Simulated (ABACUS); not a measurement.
# RbCl (Fm-3m) in ABACUS: a series of runs

The runs below take RbCl through single point, relaxation of cell and atoms, with PBE, PW91.

All numbers are computed with ABACUS 3.10.1; they aren't measurements. Logs are shortened: lines on timing, memory, paths and dates and some standing lists are left out, and cuts for length are marked.

### 1 Starting point

It takes space group Fm-3m (No. 225, cubic). The conventional cell has a = 6.548 Å, b = 6.548 Å, c = 6.548 Å, α = 90.00°, β = 90.00°, γ = 90.00°. Rb (site symmetry m-3m) has 6 Cl at 3.27 Å as nearest neighbours. Cl (site symmetry m-3m) is surrounded by 6 Rb at 3.27 Å.

### 2 Single point, PBE

The input, INPUT:

```
INPUT_PARAMETERS
suffix              RbCl
calculation         scf
basis_type          pw
pseudo_dir          ./
symmetry            1
dft_functional      pbe
ecutwfc             58
pseudo_rcut         10
nspin               1
nbands              18
ks_solver           dav
smearing_method     fd
smearing_sigma      0.00367493
scf_thr             1e-08
scf_nmax            100
mixing_type         broyden
mixing_beta         0.7
cal_force           1
cal_stress          1
out_chg             1
kpar                4
```

The input, STRU:

```
ATOMIC_SPECIES
Rb 85.4678 Rb.upf
Cl 35.4500 Cl.upf

LATTICE_CONSTANT
1.8897261246

LATTICE_VECTORS
0.0000000000 3.2740000000 3.2740000000
3.2740000000 0.0000000000 3.2740000000
3.2740000000 3.2740000000 0.0000000000

ATOMIC_POSITIONS
Direct

Rb
0.0
1
0.0000000000 0.0000000000 0.0000000000 1 1 1

Cl
0.0
1
0.5000000000 0.5000000000 0.5000000000 1 1 1
```

The input, KPT:

```
K_POINTS
0
Gamma
6 6 6 0 0 0
```

Potentials or basis: PseudoDojo NC SR 0.5 PBE standard, plane waves.

Started as:

```bash
OMP_NUM_THREADS=1 mpirun -np 4 abacus > log
```

running log:

```text
ABACUS v3.10.1

               Atomic-orbital Based Ab-initio Computation at UStc

 ------------------------------------------------------------------------------------

 READING GENERAL INFORMATION
                           global_out_dir = OUT.RbCl/
                           global_in_card = INPUT
                               pseudo_dir = ./
                              orbital_dir =
                                    DSIZE = 4
                                    GSIZE = 1

 READING UNITCELL INFORMATION
                                    ntype = 2
                  lattice constant (Bohr) = 1.88973
              lattice constant (Angstrom) = 1

 READING ATOM TYPE 1
                               atom label = Rb
                      L=0, number of zeta = 1
                      L=1, number of zeta = 1
                      L=2, number of zeta = 1
             number of atom for this type = 1

 READING ATOM TYPE 2
                               atom label = Cl
                      L=0, number of zeta = 1
                      L=1, number of zeta = 1
                      L=2, number of zeta = 1
             number of atom for this type = 1

                        TOTAL ATOM NUMBER = 2
DIRECT COORDINATES
    atom                   x                   y                   z     mag                  vx                  vy                  vz
taud_Rb1            0.0000000000        0.0000000000        0.0000000000  0.0000        0.0000000000        0.0000000000        0.0000000000
taud_Cl1            0.5000000000        0.5000000000        0.5000000000  0.0000        0.0000000000        0.0000000000        0.0000000000

                          Volume (Bohr^3) = 473.656
                             Volume (A^3) = 70.1884

 Lattice vectors: (Cartesian coordinate: in unit of a_0)
                   +0              +3.274              +3.274
               +3.274                  +0              +3.274
               +3.274              +3.274                  +0
 Reciprocal vectors: (Cartesian coordinate: in unit of 2 pi/a_0)
            -0.152718           +0.152718           +0.152718
            +0.152718           -0.152718           +0.152718
            +0.152718           +0.152718           -0.152718
 The esolver type has been set to : ksdft_pw

                PAO radial cut off (Bohr) = 10

 Read in pseudopotential file is Rb.upf
                     pseudopotential type = NC
          exchange-correlation functional = PBE
                 nonlocal core correction = 1
                        valence electrons = 9
                                     lmax = 3
                           number of zeta = 3
                     number of projectors = 7
                           L of projector = 0
                           L of projector = 0
                           L of projector = 1
                           L of projector = 1
                           L of projector = 2
                           L of projector = 2
                           L of projector = 3
                PAO radial cut off (Bohr) = 10

 Read in pseudopotential file is Cl.upf
                     pseudopotential type = NC
          exchange-correlation functional = PBE
                 nonlocal core correction = 1
                        valence electrons = 7
                                     lmax = 2
                           number of zeta = 2
                     number of projectors = 6
                           L of projector = 0
                           L of projector = 0
                           L of projector = 1
                           L of projector = 1
                           L of projector = 2
                           L of projector = 2
     initial pseudo atomic orbital number = 9

 SETUP THE ELECTRONS NUMBER
            electron number of element Rb = 9
      total electron number of element Rb = 9
            electron number of element Cl = 7
      total electron number of element Cl = 7
            AUTOSET number of electrons:  = 16
                           occupied bands = 8
                                   NBANDS = 18
                                   NLOCAL = 18

%%%%%%%%%%%%%%%%%%%%%%%%%%%%%%%%%%%%%%%%%%%%%%%%%%%%%%%%%%%%%%%%%%%%%%%%%%%%%%%%%%%%%%%%%%%%%%%%%%%%%%%%%%
 Warning: the number of valence electrons in pseudopotential > 1 for Rb: [Kr] 5s1
 Pseudopotentials with additional electrons can yield (more) accurate outcomes, but may be less efficient.
 If you're confident that your chosen pseudopotential is appropriate, you can safely ignore this warning.
%%%%%%%%%%%%%%%%%%%%%%%%%%%%%%%%%%%%%%%%%%%%%%%%%%%%%%%%%%%%%%%%%%%%%%%%%%%%%%%%%%%%%%%%%%%%%%%%%%%%%%%%%%

 SETUP THE PLANE WAVE BASIS
 energy cutoff for charge/potential (unit:Ry) = 232
            fft grid for charge/potential = [ 45, 45, 45 ]
                        fft grid division = [ 1, 1, 1 ]
        big fft grid for charge/potential = [ 45, 45, 45 ]
                                     nbxx = 91125
                                     nrxx = 91125

 SETUP PLANE WAVES FOR CHARGE/POTENTIAL
                    number of plane waves = 28325
                         number of sticks = 1237

 PARALLEL PW FOR CHARGE/POTENTIAL
     PROC   COLUMNS(POT)             PW
        1           1237          28325
 --------------- sum -------------------
        1           1237          28325
                            number of |g| = 302
                                  max |g| = 20.9673
                                  min |g| = 0

----------- Double Check Mixing Parameters Begin ------------
mixing_type: broyden
mixing_beta: 0.7
mixing_gg0: 1
mixing_gg0_min: 0.1
mixing_ndim: 8
----------- Double Check Mixing Parameters End ------------

 LATTICE VECTORS: (CARTESIAN COORDINATE: IN UNIT OF A0)
                   +0              +3.274              +3.274
               +3.274                  +0              +3.274
               +3.274              +3.274                  +0
                       right hand lattice = 1
                                   NORM_A = 4.63014
                                   NORM_B = 4.63014
                                   NORM_C = 4.63014
                           ALPHA (DEGREE) = 60
                           BETA  (DEGREE) = 60
                           GAMMA (DEGREE) = 60

 The lattice vectors have been changed (STRU_SIMPLE.cif)

(for optimal symmetric configuration:)
                             BRAVAIS TYPE = 3
                     BRAVAIS LATTICE NAME = 03. Cubic F (face-centered)
                                    ibrav = 3
                                    IBRAV = 3
                                  BRAVAIS = FACE CENTERED CUBIC
                       LATTICE CONSTANT A = 6.548
Original cell was already a primitive cell.
                        ROTATION MATRICES = 48
              PURE POINT GROUP OPERATIONS = 48
                   SPACE GROUP OPERATIONS = 48
                              POINT GROUP = O_h
               POINT GROUP IN SPACE GROUP = O_h

 SETUP K-POINTS
                                    nspin = 1
                   Input type of k points = Monkhorst-Pack(Gamma)
                                   nkstot = 216
                       right hand lattice = 1
(for reciprocal lattice: )
                             BRAVAIS TYPE = 2
                     BRAVAIS LATTICE NAME = 02. Cubic I (body-centered)
                                    ibrav = 2
                       right hand lattice = 1
(for k-lattice: )
                             BRAVAIS TYPE = 2
                     BRAVAIS LATTICE NAME = 02. Cubic I (body-centered)
                                    ibrav = 2
                       right hand lattice = 1
                        ROTATION MATRICES = 48
                               nkstot_ibz = 16
K-POINTS REDUCTION ACCORDING TO SYMMETRY
     IBZ    DIRECT_X    DIRECT_Y    DIRECT_Z  WEIGHT  ibz2bz
       1  0.00000000  0.00000000  0.00000000  0.0046       0
       2  0.16666667  0.16666667  0.16666667  0.0370       1
       3  0.33333333  0.33333333  0.33333333  0.0370       2
       4  0.50000000  0.50000000  0.50000000  0.0185       3
       5  0.16666667  0.16666667  0.00000000  0.0278       7
       6  0.33333333  0.33333333  0.16666667  0.1111       8
[... 8 lines left out ...]
      15  0.50000000  0.33333333 -0.33333333  0.1111      52
      16  0.50000000  0.33333333 -0.16666667  0.0556      58

                               nkstot now = 16
[... K-POINTS DIRECT COORDINATES: 16 rows ...]

           k-point number in this process = 4
       minimum distributed K point number = 4
[... stars of the k points ...]

[... K-POINTS CARTESIAN COORDINATES: 4 rows ...]

[... K-POINTS DIRECT COORDINATES: 4 rows ...]

 SETUP PLANE WAVES FOR WAVE FUNCTIONS
     energy cutoff for wavefunc (unit:Ry) = 58
              fft grid for wave functions = [ 45, 45, 45 ]
                    number of plane waves = 4279
                         number of sticks = 349

 PARALLEL PW FOR WAVE FUNCTIONS
     PROC   COLUMNS(POT)             PW
        1            349           4279
 --------------- sum -------------------
        1            349           4279

 SETUP NONLOCAL PSEUDOPOTENTIALS IN PLANE WAVE BASIS
 Rb non-local projectors:
 projector 1 L=0
 projector 2 L=0
 projector 3 L=1
 projector 4 L=1
 projector 5 L=2
 projector 6 L=2
 projector 7 L=3
 Cl non-local projectors:
 projector 1 L=0
 projector 2 L=0
 projector 3 L=1
 projector 4 L=1
 projector 5 L=2
 projector 6 L=2
      TOTAL NUMBER OF NONLOCAL PROJECTORS = 43

 Init Non-Local PseudoPotential table :
 Init Non-Local-Pseudopotential done.

                                     npwx = 3582

 Make real space PAO into reciprocal space.
       max mesh points in Pseudopotential = 1001
     dq(describe PAO in reciprocal space) = 0.01
                                    max q = 918

 number of pseudo atomic orbitals for Rb is 3
WARNING: norm of atomic wavefunction # 3 of atomic type Rb is 0.987539, renormalized

 number of pseudo atomic orbitals for Cl is 2

 -------------------------------------------
 SELF-CONSISTENT
 -------------------------------------------
                                 init_chg = atomic

 PW ALGORITHM --------------- ION=   1  ELEC=   1--------------------------------
 Notice: Threshold on eigenvalues was too large.
 hsover_error=0.16 > DRHO=0.091365
 Origin diag ethr = 0.01
 New diag ethr = 0.000571031

 Density error is 0.0902083684028
                          Error Threshold = 0.000571031461571
----------------------------------------------------------
     Energy           Rydberg                 eV
----------------------------------------------------------
 E_KohnSham     -87.0673035515       -1184.6114377959
 E_Harris       -86.3732279743       -1175.1680551033
 E_Fermi        0.2809440219         3.8224395167
----------------------------------------------------------
[... 63 lines left out ...]
 Density error is 1.58649041073e-09
                          Error Threshold = 7.6456093202e-11
----------------------------------------------------------
     Energy           Rydberg                 eV
----------------------------------------------------------
 E_KohnSham     -87.0912375264       -1184.9370762307
 E_KS(sigma->0) -87.0912375264       -1184.9370762307
 E_Harris       -87.0911955058       -1184.9365045115
 E_band         -7.5933088640        -103.3122672248
 E_one_elec     -20.4174057376       -277.7930564093
 E_Hartree      15.6560081396        213.0109186330
 E_xc           -23.0650298592       -313.8158306250
 E_Ewald        -59.2648100692       -806.3391078292
 E_entropy(-TS) -0.0000000000        -0.0000000000
 E_descf        0.0000000000         0.0000000000
 E_exx          0.0000000000         0.0000000000
 E_Fermi        0.2029498026         2.7612737238
----------------------------------------------------------

 charge density convergence is achieved
 final etot is -1184.9370762 eV
 EFERMI = 2.7612737238 eV

 STATE ENERGY(eV) AND OCCUPATIONS    NSPIN == 1
 1/4 kpoint (Cartesian) = 0.0000 0.0000 0.0000 (3527 pws)
       1       -22.7376     0.00925926
       2       -10.8561     0.00925926
       3       -6.78120     0.00925926
       4       -6.78120     0.00925926
       5       -6.78120     0.00925926
       6        1.15458     0.00925926
[... 10 lines left out ...]
      17        18.0206        0.00000
      18        18.0206        0.00000

 2/4 kpoint (Cartesian) = 0.025453 0.025453 0.025453 (3557 pws)
       1       -22.7334      0.0740741
       2       -10.8732      0.0740741
       3       -6.78435      0.0740741
       4       -6.78435      0.0740741
       5       -6.77347      0.0740741
       6       0.892818      0.0740741
[... 10 lines left out ...]
      17        16.9022        0.00000
      18        16.9022        0.00000

 3/4 kpoint (Cartesian) = 0.050906 0.050906 0.050906 (3548 pws)
       1       -22.7247      0.0740741
       2       -10.9071      0.0740741
       3       -6.79054      0.0740741
       4       -6.79054      0.0740741
       5       -6.75847      0.0740741
       6       0.460280      0.0740741
[... 10 lines left out ...]
      17        14.8091        0.00000
      18        16.4241        0.00000

 4/4 kpoint (Cartesian) = 0.076359 0.076359 0.076359 (3582 pws)
       1       -22.7204      0.0370370
       2       -10.9239      0.0370370
       3       -6.79358      0.0370370
       4       -6.79358      0.0370370
       5       -6.75118      0.0370370
       6       0.273758      0.0370370
[... 10 lines left out ...]
      17        13.3459        0.00000
      18        15.3030        0.00000

------------------------------------------------------------------------------------------
 TOTAL-FORCE (eV/Angstrom)
------------------------------------------------------------------------------------------
                       Rb1         0.0000000000         0.0000000000         0.0000000000
                       Cl1         0.0000000000         0.0000000000         0.0000000000
------------------------------------------------------------------------------------------

----------------------------------------------------------------
 TOTAL-STRESS (KBAR)
----------------------------------------------------------------
        11.2118683752        -0.0000000000         0.0000000000
        -0.0000000000        11.2118683752         0.0000000000
        -0.0000000000         0.0000000000        11.2118683752
----------------------------------------------------------------
 TOTAL-PRESSURE: 11.211868 KBAR

 --------------------------------------------
 !FINAL_ETOT_IS -1184.9370762306530196 eV
 --------------------------------------------
```

Run time: 5.8 s. Hardware: 4 MPI ranks of Intel Xeon Platinum 8488C (Sapphire Rapids), shared host; peak memory 0.36 GiB.

Results:

| Quantity | Value |
| --- | --- |
| Free energy | -1184.9371 eV |
| Pressure | 1.1 GPa |
| Band gap on the k mesh | 5.05 eV, direct |

(Part 1 of 2 ends here.)
